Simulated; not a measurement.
**Ti (Titanium): a relaxation**

Aim: for Ti (Titanium), find the bulk's equilibrium cell.

Method: DFT RPBE, scalar-relativistic, plane waves, PAW.

1 further run of the same task is left out (set aside as unsound or not needed).

**What was measured.**

From “Impact of oxygen ordering on titanium lattice parameters”, 2024, arxiv:2402.07147, for a bulk crystal of Ti at 298 K: lattice constant a 2.9536 ± 0.0001 Å; lattice constant c 4.685 ± 0.0001 Å.

How close the calculation comes is told below.

### Step 1. The starting structure

It takes space group P6_3/mmc (No. 194, hexagonal). Conventional cell: a = 2.950 Å, b = 2.950 Å, c = 4.680 Å, α = 90.00°, β = 90.00°, γ = 120.00°. Ti (site symmetry -6m2) has 12 Ti at 2.89 to 2.95 Å as nearest neighbours.

Structure file:

```
Ti
1.0
     2.95000    0.00000    0.00000
    -1.47500    2.55477    0.00000
     0.00000    0.00000    4.68000
Ti
2
Direct
  0.33333 0.66667 0.25000
  0.66667 0.33333 0.75000
```

The structure comes from the Crystallography Open Database.

### Step 2. A first look at the start

Input file input.yaml:

```yaml
crystal:
  lattice:
    - [2.95, 0.0, 0.0]
    - [-1.475, 2.5547749412, 0.0]
    - [0.0, 0.0, 4.68]
  atoms:
    - { symbol: Ti, position: [0.3333333333, 0.6666666667, 0.25] }
    - { symbol: Ti, position: [0.6666666667, 0.3333333333, 0.75] }
basis:
  ecutwfc: 420
kpoints:
  mp_grid: { grid: [9, 9, 4] }
hamiltonian:
  xc: rpbe
scf:
  occupations: { method: gaussian, width: 0.1 }
output:
  forces: true
  stress: true
  eigenvalues: true
```

Started as:

```
$ dft run input.yaml --threads 2 --pin off --max-ram 5120MiB --backend cpu --events-out ev --progress --plain --runs-dir out
```

What it wrote, cut to the lines that bear on the results:

```text
Warning: RAYON_NUM_THREADS=2 ignored (pool sized by the plan → 2); use --threads N
[...]
Pseudopotentials: kind: paw
Pseudopotential: Ti, paw, valence charge 12, recommended cutoff 420 eV (normal), Ti.paw
Functional definition: RPBE
[...]
Crystal: 2 atoms, lattice volume = 35.271 Å³
Basis set: ecut = 420 eV, 687 PW (Γ), exchange–correlation on 40×40×64 points (8 copies of the dense FFT grid, shifted against one another)
Bands: 16, of which v1, the nominal top of the filled ones, is band 12 counted from 1 (11 counted from 0)
Symmetry: 24 space group operations
Space group: P63/mmc (ITA 194), of the structure as read, at distance tolerance 3.3e-5 Å
k-points: 36 of 324
[...]
SCF iter   1: F=—  HF=-5008.089246 eV  |F-HF|=—  |Δ(HF+E_count)|=         —  Δρ=5.53e-3  dr2=4.88e-3  ethr=1.77e-3  ⟨swp⟩=3.5  Hψ=2261  notcnv=0
[...]
SCF iter   6: F=-5008.089831 eV  HF=-5008.089831 eV  |F-HF|=1.31e-10  |Δ(HF+E_count)|=   2.46e-8  Δρ=9.05e-7  dr2=1.05e-10  ethr=1.32e-10  ⟨swp⟩=1.8  Hψ=1780  notcnv=0
[...]
SCF converged after 6 iterations
Free energy (F): -5008.089831 eV
[...]
E sigma→0 (E₀):  -5008.085708 eV
Entropy (-TS):   -0.008247 eV (-4.124 meV/atom)
Fermi energy:    13.237442 eV
[...]
--- Forces (eV/Å), atoms counted from 1 ---
  atom   1  Ti     0.00000000     0.00000000    -0.00000000
  atom   2  Ti     0.00000000     0.00000000     0.00000000
[...]
--- Stress (GPa, compression-positive) ---
        1.837729       0.000000       0.000000
       -0.000000       1.837729       0.000000
        0.000000       0.000000       0.614409
  P = ⅓ Tr σ = 1.4300 GPa (14.300 kbar)
--- Band table (eV; the first three rows and the last of 36) ---
  k-point 0: bands = ["-43.7250", "-43.5977", "-20.2405", "-19.6310", "-19.6310", "-19.5710", "-19.5360", "-19.5360", "7.0933", "10.6100", "13.9297", "14.0391", "14.0391", "14.1320", "14.5246", "14.5246"]
[...]
```

Run time: 0.78 s. Hardware: 2 threads of Arm Neoverse V1, shared host; peak memory 0.29 GiB.

Read-out: pressure 1.4 GPa, largest force 0.00 eV/Å, gap on this mesh none (metal). By this gap the next run takes a mesh of 18×18×10.

### Step 3. Full relaxation

Edit input.yaml of step 2 so:

```diff
@@ -11,3 +11,3 @@
 kpoints:
-  mp_grid: { grid: [9, 9, 4] }
+  mp_grid: { grid: [18, 18, 10] }
 hamiltonian:
@@ -20 +20,6 @@
   eigenvalues: true
+relax:
+  adjacent_minimum: "off"
+  f_tol: 0.005
+  max_steps: 80
+  cell: { stress_tol: 0.05 }
```

Started as:

```
$ dft run input.yaml --threads 2 --pin off --max-ram 5120MiB --backend cpu --events-out ev --progress --plain --runs-dir out
```

What it wrote:

```text
Warning: RAYON_NUM_THREADS=2 ignored (pool sized by the plan → 2); use --threads N
Engine: dft, aarch64-unknown-linux-gnu
[... 3 set-up lines as earlier in the session ...]
  parameter kappa = 0.804
  parameter beta = 0.06672455060314922
  exchange = rpbe_x(kappa = kappa, mu = beta*pi^2/3)
  correlation = pbe_c(beta = beta)
Crystal: 2 atoms, lattice volume = 35.271 Å³
Basis set: ecut = 420 eV, 687 PW (Γ), exchange–correlation on 40×40×64 points (8 copies of the dense FFT grid, shifted against one another)
Bands: 16, of which v1, the nominal top of the filled ones, is band 12 counted from 1 (11 counted from 0)
[... 2 set-up lines as earlier in the session ...]
k-points: 222 of 3240
Non-local potential: Ti, projectors of the file, l = 0: 3, l = 1: 2, l = 2: 3, l = 3: 1
PAW form: soft (Blöchl's): semilocal exchange-correlation on the pseudo side does not see the compensation charge
PAW frozen core: Ti, regenerated for the run's functional, and the local potential with it (the file was generated under x = pbe(κ = 0.804, μ = 0.2195149727645171), c = pbe(β = 0.06672455060314922))
PAW one-centre angular grid: Ti, 590 points (default); XC on 64 Gauss nodes
Initial density: superposition of atomic densities (neutral atoms: chi_scale 0, normalization atom), corrected by the library's trained network
Initial wavefunctions: pseudopotential atomic-orbital guess
Functional: x = rpbe, c = pbe(β = 0.06672455060314922)
SCF iter   1: F=—  HF=-5008.080876 eV  |F-HF|=—  |Δ(HF+E_count)|=         —  Δρ=5.30e-3  dr2=4.87e-3  ethr=1.77e-3  ⟨swp⟩=3.5  Hψ=14227  notcnv=0
preconditioner: auto → none  [metal: Δε(μ)=0.003 eV  Ē_g=2.806 eV  σ=0.100 eV  W_gap=0.02  n_scr=8 (ndim 8)  ℏωp=17.7 eV  f_vac=0.000  D(μ)=1.87/eV (n_scr^D=22)  sad-step TF]
SCF iter   2: F=—  HF=-5008.080712 eV  |F-HF|=—  |Δ(HF+E_count)|=   1.64e-4  Δρ=2.84e-3  dr2=1.57e-3  ethr=2.03e-5  ⟨swp⟩=1.0  Hψ=5329  notcnv=0
SCF iter   3: F=—  HF=-5008.081241 eV  |F-HF|=—  |Δ(HF+E_count)|=   5.29e-4  Δρ=3.70e-4  dr2=2.39e-5  ethr=6.53e-6  ⟨swp⟩=2.6  Hψ=5485  notcnv=0
SCF iter   4: F=—  HF=-5008.081277 eV  |F-HF|=—  |Δ(HF+E_count)|=   3.68e-5  Δρ=1.25e-4  dr2=5.10e-6  ethr=9.95e-8  ⟨swp⟩=2.2  Hψ=5929  notcnv=0
iter 5 did not close the SCF: its close was put off for the readings that it lacked (scf_convergence_deferred on its scf_iter line)
SCF iter   5: F=-5008.081276 eV  HF=-5008.081276 eV  |F-HF|=6.51e-9  |Δ(HF+E_count)|=   1.65e-6  Δρ=1.21e-5  dr2=3.07e-8  ethr=2.12e-8  ⟨swp⟩=2.9  Hψ=6381  notcnv=0
SCF iter   6: F=-5008.081276 eV  HF=-5008.081276 eV  |F-HF|=9.91e-11  |Δ(HF+E_count)|=   1.47e-8  Δρ=6.96e-7  dr2=5.09e-11  ethr=1.28e-10  ⟨swp⟩=2.0  Hψ=10906  notcnv=0
the search or the solves at the SCF's close seem to have found levels that the self-consistency loop had missed (the run counts 1). By its estimate they hold under 1e-12 electrons; where the run keeps them, the occupations were computed again with them
SCF 1 converged in 6 iterations: F = -5008.081276 eV  dr2 = 5.09e-11
relax step   1: F+E_penalty+E_count = -5008.08127576 eV  Δ(F+E_penalty+E_count) = +0.000e0 eV  max|allowed force component| = 5.435e-17 eV/Å  Δτ_max = 0.0000 Å  P = +1.573 GPa  Ω = 35.271 Å³  (6 SCF iters, dr2 threshold 1.00e-7 eV, accepted)
Crystal: 2 atoms, lattice volume = 36.435 Å³
Initial density: handed on by an earlier stage of this run
Initial wavefunctions: those handed on with the density
iter 1 solved again at ethr=2.44e-6 eV; its pass at ethr=3.10e-3 eV (dr2=5.85e-4 eV) is discarded
SCF iter   1: F=—  HF=-5008.079986 eV  |F-HF|=—  |Δ(HF+E_count)|=         —  Δρ=1.30e-3  dr2=6.54e-4  ethr=2.44e-6  ⟨swp⟩=2.0  Hψ=23996  notcnv=0
preconditioner: auto → none  [metal: Δε(μ)=0.010 eV  Ē_g=2.714 eV  σ=0.100 eV  W_gap=0.05  n_scr=8 (ndim 8)  ℏωp=17.4 eV  f_vac=0.000  D(μ)=2.00/eV (n_scr^D=22)]
SCF iter   2: F=—  HF=-5008.079880 eV  |F-HF|=—  |Δ(HF+E_count)|=   1.06e-4  Δρ=4.30e-4  dr2=3.06e-5  ethr=2.44e-6  ⟨swp⟩=2.9  Hψ=6058  notcnv=0
SCF iter   3: F=—  HF=-5008.079954 eV  |F-HF|=—  |Δ(HF+E_count)|=   7.44e-5  Δρ=1.70e-4  dr2=4.63e-6  ethr=1.28e-7  ⟨swp⟩=2.3  Hψ=5124  notcnv=0
iter 4 did not close the SCF: its close was put off for the readings that it lacked (scf_convergence_deferred on its scf_iter line)
SCF iter   4: F=-5008.079961 eV  HF=-5008.079961 eV  |F-HF|=6.63e-9  |Δ(HF+E_count)|=   6.63e-6  Δρ=1.61e-5  dr2=6.55e-8  ethr=1.93e-8  ⟨swp⟩=2.3  Hψ=4865  notcnv=0
iter 5 did not close the SCF: its close was put off for the readings that it lacked (scf_convergence_deferred on its scf_iter line)
SCF iter   5: F=-5008.079961 eV  HF=-5008.079961 eV  |F-HF|=9.99e-10  |Δ(HF+E_count)|=   1.01e-8  Δρ=3.01e-6  dr2=1.87e-9  ethr=2.73e-10  ⟨swp⟩=2.3  Hψ=5157  notcnv=0
SCF iter   6: F=-5008.079961 eV  HF=-5008.079961 eV  |F-HF|=1.73e-11  |Δ(HF+E_count)|=  4.76e-10  Δρ=3.84e-7  dr2=1.35e-11  ethr=7.79e-12  ⟨swp⟩=1.1  Hψ=10812  notcnv=0
SCF 2 converged in 6 iterations: F = -5008.079961 eV  dr2 = 1.35e-11
relax step   2: F+E_penalty+E_count = -5008.07996090 eV  Δ(F+E_penalty+E_count) = +1.315e-3 eV  max|allowed force component| = 1.480e-16 eV/Å  Δτ_max = 0.0000 Å  P = -1.807 GPa  Ω = 36.435 Å³  energy of the carried Pulay correction = -1.860e-4 eV  (6 SCF iters, dr2 threshold 2.00e-7 eV, rejected (line search))
Crystal: 2 atoms, lattice volume = 35.804 Å³
iter 1 solved again at ethr=7.42e-7 eV; its pass at ethr=3.10e-3 eV (dr2=1.78e-4 eV) is discarded
SCF iter   1: F=—  HF=-5008.083759 eV  |F-HF|=—  |Δ(HF+E_count)|=         —  Δρ=7.01e-4  dr2=1.87e-4  ethr=7.42e-7  ⟨swp⟩=2.0  Hψ=23357  notcnv=0
preconditioner: auto → none  [metal: Δε(μ)=0.013 eV  Ē_g=2.767 eV  σ=0.100 eV  W_gap=0.07  n_scr=8 (ndim 8)  ℏωp=17.6 eV  f_vac=0.000  D(μ)=1.94/eV (n_scr^D=22)]
SCF iter   2: F=—  HF=-5008.083726 eV  |F-HF|=—  |Δ(HF+E_count)|=   3.33e-5  Δρ=2.26e-4  dr2=8.43e-6  ethr=7.42e-7  ⟨swp⟩=2.6  Hψ=5515  notcnv=0
SCF iter   3: F=—  HF=-5008.083769 eV  |F-HF|=—  |Δ(HF+E_count)|=   4.29e-5  Δρ=8.76e-5  dr2=1.23e-6  ethr=3.51e-8  ⟨swp⟩=2.2  Hψ=4679  notcnv=0
SCF iter   4: F=—  HF=-5008.083771 eV  |F-HF|=—  |Δ(HF+E_count)|=   2.32e-6  Δρ=7.54e-6  dr2=1.32e-8  ethr=5.11e-9  ⟨swp⟩=2.2  Hψ=4680  notcnv=0
SCF iter   5: F=—  HF=-5008.083771 eV  |F-HF|=—  |Δ(HF+E_count)|=   3.00e-9  Δρ=1.25e-6  dr2=3.18e-10  ethr=5.51e-11  ⟨swp⟩=2.3  Hψ=5017  notcnv=0
SCF iter   6: F=-5008.083771 eV  HF=-5008.083771 eV  |F-HF|=9.09e-13  |Δ(HF+E_count)|=  7.91e-11  Δρ=1.73e-7  dr2=2.69e-12  ethr=1.00e-12  ⟨swp⟩=5.1  Hψ=14429  notcnv=0
SCF 3 converged in 6 iterations: F = -5008.083771 eV  dr2 = 2.69e-12
relax step   3: F+E_penalty+E_count = -5008.08377104 eV  Δ(F+E_penalty+E_count) = -2.495e-3 eV  max|allowed force component| = 1.555e-16 eV/Å  Δτ_max = 0.0000 Å  P = -0.039 GPa  Ω = 35.804 Å³  energy of the carried Pulay correction = -8.593e-5 eV  (6 SCF iters, accepted)
Crystal: 2 atoms, lattice volume = 35.792 Å³
iter 1 solved again at ethr=1.68e-10 eV; its pass at ethr=3.10e-3 eV (dr2=4.02e-8 eV) is discarded
SCF iter   1: F=—  HF=-5008.083739 eV  |F-HF|=—  |Δ(HF+E_count)|=         —  Δρ=1.33e-5  dr2=6.76e-8  ethr=1.68e-10  ⟨swp⟩=2.0  Hψ=23167  notcnv=0
preconditioner: auto → none  [metal: Δε(μ)=0.011 eV  Ē_g=2.764 eV  σ=0.100 eV  W_gap=0.06  n_scr=8 (ndim 8)  ℏωp=17.6 eV  f_vac=0.000  D(μ)=1.94/eV (n_scr^D=22)]
iter 2 did not close the SCF: its close was put off for the readings that it lacked (scf_convergence_deferred on its scf_iter line)
SCF iter   2: F=-5008.083775 eV  HF=-5008.083775 eV  |F-HF|=2.43e-9  |Δ(HF+E_count)|=   3.59e-5  Δρ=4.85e-6  dr2=4.28e-9  ethr=1.68e-10  ⟨swp⟩=2.0  Hψ=6107  notcnv=0
iter 3 did not close the SCF: its close was put off for the readings that it lacked (scf_convergence_deferred on its scf_iter line)
SCF iter   3: F=-5008.083775 eV  HF=-5008.083775 eV  |F-HF|=5.29e-10  |Δ(HF+E_count)|=   2.32e-9  Δρ=1.59e-6  dr2=4.58e-10  ethr=1.78e-11  ⟨swp⟩=2.5  Hψ=4353  notcnv=0
iter 4 did not close the SCF: its close was put off for the readings that it lacked (scf_convergence_deferred on its scf_iter line)
SCF iter   4: F=-5008.083775 eV  HF=-5008.083775 eV  |F-HF|=1.82e-12  |Δ(HF+E_count)|=  5.86e-10  Δρ=1.58e-7  dr2=5.33e-12  ethr=1.91e-12  ⟨swp⟩=2.0  Hψ=4409  notcnv=0
iter 5 did not close the SCF: its close was put off for the readings that it lacked (scf_convergence_deferred on its scf_iter line)
SCF iter   5: F=-5008.083775 eV  HF=-5008.083775 eV  |F-HF|=1.82e-12  |Δ(HF+E_count)|=  3.64e-12  Δρ=2.85e-8  dr2=1.88e-13  ethr=1.00e-12  ⟨swp⟩=1.0  Hψ=3552  notcnv=0
SCF iter   6: F=-5008.083775 eV  HF=-5008.083775 eV  |F-HF|=9.09e-13  |Δ(HF+E_count)|=  9.09e-13  Δρ=2.98e-9  dr2=1.70e-15  ethr=1.00e-12  ⟨swp⟩=1.0  Hψ=8010  notcnv=0
SCF 4 converged in 6 iterations: F = -5008.083775 eV  dr2 = 1.70e-15
relax step   4: F+E_penalty+E_count = -5008.08377480 eV  Δ(F+E_penalty+E_count) = -3.759e-6 eV  max|allowed force component| = 2.035e-16 eV/Å  Δτ_max = 0.0000 Å  P = -0.002 GPa  Ω = 35.792 Å³  energy of the carried Pulay correction = -8.389e-5 eV  (6 SCF iters, dr2 threshold 6.33e-9 eV, accepted)
Initial wavefunctions: pseudopotential atomic-orbital guess (no wavefunctions were taken with the density)
iter 1 solved again at ethr=1.64e-9 eV; its pass at ethr=3.10e-3 eV (dr2=3.94e-7 eV) is discarded
SCF iter   1: F=—  HF=-5008.083777 eV  |F-HF|=—  |Δ(HF+E_count)|=         —  Δρ=1.96e-4  dr2=2.97e-7  ethr=1.64e-9  ⟨swp⟩=2.9  Hψ=24555  notcnv=0
preconditioner: auto → none  [metal: Δε(μ)=0.011 eV  Ē_g=2.763 eV  σ=0.100 eV  W_gap=0.06  n_scr=8 (ndim 8)  ℏωp=17.6 eV  f_vac=0.000  D(μ)=1.94/eV (n_scr^D=22)]
SCF iter   2: F=—  HF=-5008.083842 eV  |F-HF|=—  |Δ(HF+E_count)|=   6.57e-5  Δρ=9.82e-5  dr2=7.44e-8  ethr=1.24e-9  ⟨swp⟩=1.1  Hψ=3687  notcnv=0
SCF iter   3: F=—  HF=-5008.083852 eV  |F-HF|=—  |Δ(HF+E_count)|=   1.00e-5  Δρ=2.48e-6  dr2=7.34e-10  ethr=3.10e-10  ⟨swp⟩=2.1  Hψ=4165  notcnv=0
SCF iter   4: F=—  HF=-5008.083852 eV  |F-HF|=—  |Δ(HF+E_count)|=   3.31e-9  Δρ=5.22e-7  dr2=3.72e-11  ethr=3.06e-12  ⟨swp⟩=2.0  Hψ=5766  notcnv=0
iter 5 did not close the SCF: its close was put off for the readings that it lacked (scf_convergence_deferred on its scf_iter line)
SCF iter   5: F=-5008.083852 eV  HF=-5008.083852 eV  |F-HF|=3.64e-12  |Δ(HF+E_count)|=  6.00e-11  Δρ=1.35e-7  dr2=5.24e-12  ethr=1.00e-12  ⟨swp⟩=1.9  Hψ=4284  notcnv=0
SCF iter   6: F=-5008.083852 eV  HF=-5008.083852 eV  |F-HF|=0.00e0  |Δ(HF+E_count)|=    0.00e0  Δρ=2.85e-8  dr2=9.97e-14  ethr=1.00e-12  ⟨swp⟩=3.0  Hψ=13351  notcnv=0
SCF 5 converged in 6 iterations: F = -5008.083852 eV  dr2 = 9.97e-14
relax step   5: F+E_penalty+E_count = -5008.08385243 eV  Δ(F+E_penalty+E_count) = -7.763e-5 eV  max|allowed force component| = 1.758e-16 eV/Å  Δτ_max = 0.0000 Å  P = -0.006 GPa  Ω = 35.792 Å³  stress off target by 1.24e-2 GPa  SCF on the basis re-selected at this cell (its energy is not comparable with the rows above)  (6 SCF iters)
basis re-selected at this cell: Δ(F+E_penalty+E_count) = -7.763e-5 eV, ΔP = -0.005 GPa vs the last step (what re-selecting the basis moved, of the pressure what is left beyond the Pulay correction that the steps carried, after the strain that the cell walked since its last selection, with what the two solves' SCF thresholds leave and, on support functions, any second-order correction that the steps lacked; it is no measure of the basis error at this ecutwfc). This SCF's stress stands 1.24e-2 GPa from its target on what of the cell is left free (relax.cell.stress_tol is 5.00e-2 GPa) and its largest allowed force component is 1.76e-16 eV/Å (relax.f_tol is 5.00e-3 eV/Å): within both
SCF converged after 6 iterations
Free energy (F): -5008.083852 eV
Harris-Foulkes:  -5008.083852 eV  (|F-HF|=0.00e0)
Internal energy: -5008.074154 eV  (E = F + TS)
E sigma→0 (E₀):  -5008.079003 eV
Entropy (-TS):   -0.009699 eV (-4.849 meV/atom)
Fermi energy:    13.042453 eV
--- Per-component energies (eV) ---
  E_band       = -325.609835
  E_kinetic    = 543.343738
  E_local      = -1656.278272  (includes V_loc(G=0)·N_el)
  E_nonlocal   = 13.848548
  E_hartree    = 678.572723
  E_xc         = -194.922759
  E_vxc        = -243.259238  (∫ρ·V_xc dr)
  E_paw        = -2103.313227  (= ΣΔE_a)
  E_vpaw       = -340.410316  (= ΣTr[D̂ρ^β])
  E_aug_tail   = 0.000252  (compensation charges beyond the density's cutoff)
  E_ewald      = -2289.220617
  E_core_change = -0.104540  (= ΣΔE_core)
  E_smearing   = -0.009699  (= −TS)
  E_closure    = 0.000000  (closes the sum)
  Σ components = -5008.083852   (vs F -5008.083852, Δ=0.00e0)
--- Forces (eV/Å), atoms counted from 1 ---
  atom   1  Ti     0.00000000    -0.00000000     0.00000000
  atom   2  Ti    -0.00000000     0.00000000     0.00000000
  max |Σ_I F_I| component: 1.85e-17 eV/Å
--- Stress (GPa, compression-positive) ---
       -0.003432       0.000000       0.000000
       -0.000000      -0.003432       0.000000
        0.000000       0.000000      -0.012421
  P = ⅓ Tr σ = -0.0064 GPa (-0.064 kbar)
--- Band table (eV; the first three rows and the last of 222) ---
  k-point 0: bands = ["-43.9832", "-43.8622", "-20.4847", "-19.9007", "-19.9007", "-19.8435", "-19.8085", "-19.8085", "6.9007", "10.4195", "13.6914", "13.7989", "13.7989", "13.9085", "14.2780", "14.2780"]
  k-point 1: bands = ["-43.9802", "-43.8652", "-20.4696", "-19.8985", "-19.8985", "-19.8598", "-19.8108", "-19.8108", "6.9830", "10.3720", "13.5535", "13.7575", "13.7575", "13.8628", "14.2330", "14.2330"]
  k-point 2: bands = ["-43.9717", "-43.8738", "-20.4256", "-19.9070", "-19.8920", "-19.8920", "-19.8174", "-19.8174", "7.2257", "10.1995", "13.2620", "13.6832", "13.6832", "13.7330", "14.1158", "14.1158"]
  k-point 221: bands = ["-43.8524", "-43.8524", "-20.3129", "-20.3129", "-20.1422", "-20.1422", "-19.9271", "-19.9271", "11.8213", "11.8213", "12.0029", "12.0029", "12.7836", "12.7836", "14.6713", "14.6713"]
--- Relaxed structure (4 steps of the walk, 3 accepted, 1 SCFs on fresh bases) ---
  F+E_penalty+E_count = -5008.08385243 eV   max|allowed force component| = 1.758e-16 eV/Å   (the final SCF, on the basis selected at the relaxed cell)
  cell:  # Å, volume = 35.7917 Å³
    - [2.967086002866215, 0.0, -2.8873831141139306e-35]
    - [-1.4835430014331075, 2.5695718536953702, 4.2053192665272056e-19]
    - [0.0, 7.703572573105533e-19, 4.69452663794586]
  atoms:
    - { symbol: Ti, position: [0.33333333333333326, 0.6666666666666665, 0.25] }
    - { symbol: Ti, position: [0.6666666666666665, 0.33333333333333326, 0.7499999999999999] }
```

Wall time 20 s (2 threads of Arm Neoverse V1, shared host); peak memory 0.41 GiB.

Relaxation path:

| step | E - E(step 1) (eV/cell) | largest force component (eV/Å) | pressure (GPa) | volume (Å³) |
| --- | --- | --- | --- | --- |
| 1 | 0.0000 | 0.0000 | 1.57 | 35.27 |
| 2 | 0.0013 | 0.0000 | -1.81 | 36.43 |
| 3 | -0.0025 | 0.0000 | -0.04 | 35.80 |
| 4 | -0.0025 | 0.0000 | 0.00 | 35.79 |
| 5 | -0.0026 | 0.0000 | -0.01 | 35.79 |

Step 1 is the start. Step 5 repeats the geometry before it on a plane-wave basis chosen anew for that cell, so its energy need not be comparable with the rows above. Step 2 was tried and not accepted.

|  | before | after | change |
| --- | --- | --- | --- |
| a (Å) | 2.950 | 2.967 | +0.6 % |
| b (Å) | 2.950 | 2.967 | +0.6 % |
| c (Å) | 4.680 | 4.695 | +0.3 % |
| volume (Å³/atom) | 17.64 | 17.90 | +1.5 % |
| shortest distance (Å) | 2.894 | 2.906 | +0.4 % |
| space group (0.01 Å) | P6_3/mmc | P6_3/mmc | same |

Forces and stress were held to the start's 24 operations: a distortion of lower symmetry was not tested.

### Step 4. Outcome

```
                  quantity                                                                       value
        bulk: relaxed cell  a = 2.967 Å, b = 2.967 Å, c = 4.695 Å, α = 90.00°, β = 90.00°, γ = 120.00°
bulk: space group (0.01 Å)                                                          P6_3/mmc (No. 194)
              bulk: volume                                                               17.90 Å³/atom
```

In words: The bulk cell grew by 1.5 % in volume on relaxing. A measured lattice constant a of Ti is 2.9536 Å (298 K; “Impact of oxygen ordering on titanium lattice parameters”, 2024, arxiv:2402.07147); the calculated 2.967 Å misses it by +0.5 %. 4 values of this kind are on record (2.9536 to 2.9646 Å); this one was drawn at random, colder ones first, those with a stated uncertainty first. Against the measured lattice constant c of Ti, 4.685 Å (298 K; “Impact of oxygen ordering on titanium lattice parameters”, 2024, arxiv:2402.07147), the calculated 4.695 Å is off by +0.2 %. 4 values of this kind are on record (4.685 to 4.7036 Å); this one was drawn at random, colder ones first, those with a stated uncertainty first. That is the cell relaxed with RPBE, without thermal expansion or zero-point motion.
